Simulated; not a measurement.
This run on LaGePt needs a look.

The input input.yaml:

```yaml
crystal:
  lattice:
    - [-2.0541315552, 2.0541315552, 7.54132906]
    - [2.0541315552, -2.0541315552, 7.54132906]
    - [2.0541315552, 2.0541315552, -7.54132906]
  atoms:
    - { symbol: Pt, position: [0.08497258, 0.08497258, 0.0] }
    - { symbol: Pt, position: [0.83497258, 0.33497258, 0.5] }
    - { symbol: La, position: [0.49988497, 0.49988497, 0.0] }
    - { symbol: La, position: [0.24988497, 0.74988497, 0.5] }
    - { symbol: Ge, position: [0.91914145, 0.91914145, 0.0] }
    - { symbol: Ge, position: [0.66914145, 0.16914145, 0.5] }
hamiltonian:
  xc: pbe
  pseudopotentials: { kind: paw }
kpoints:
  mp_grid: { grid: [8, 8, 8] }
scf:
  occupations: { method: fermi_dirac, width: 0.05 }
  max_iter: 80
output:
  forces: true
  stress: true
  eigenvalues: true
relax:
  f_tol: 0.01
  max_steps: 40
basis:
  ecutwfc: "30 meV"
```

Potentials or basis: built-in PAW.

Command:

```console
$ dft run input.yaml --threads 2 --pin off --max-ram 5632MiB --backend cpu --events-out ev --progress --plain --runs-dir out
```

Output:

```text
Error: inconsistent input (basis.ecutwfc, kpoints): the smallest per-k basis holds n_pw = 0 plane waves (k-point 1, counted from 0 among those solved) but the deck needs at least 44 band(s) per channel, and no run solves more bands than the smallest per-k basis has plane waves; raise basis.ecutwfc until the smallest per-k basis, which caps the automatic band count, holds at least 44 plane waves
```

Q: What happened, and what is wrong with the input?

A: The program refused the input. The input holds a flaw that was put in on purpose: a cutoff in the wrong unit (basis.ecutwfc = 30 meV).

Cost: the PBE relaxation behind this (6 atoms in its input) lasted 0.06 s of wall time on 2 threads of Arm Neoverse V2, with a peak memory of 0.082 GiB. The host was shared with other jobs. The program was a development build.
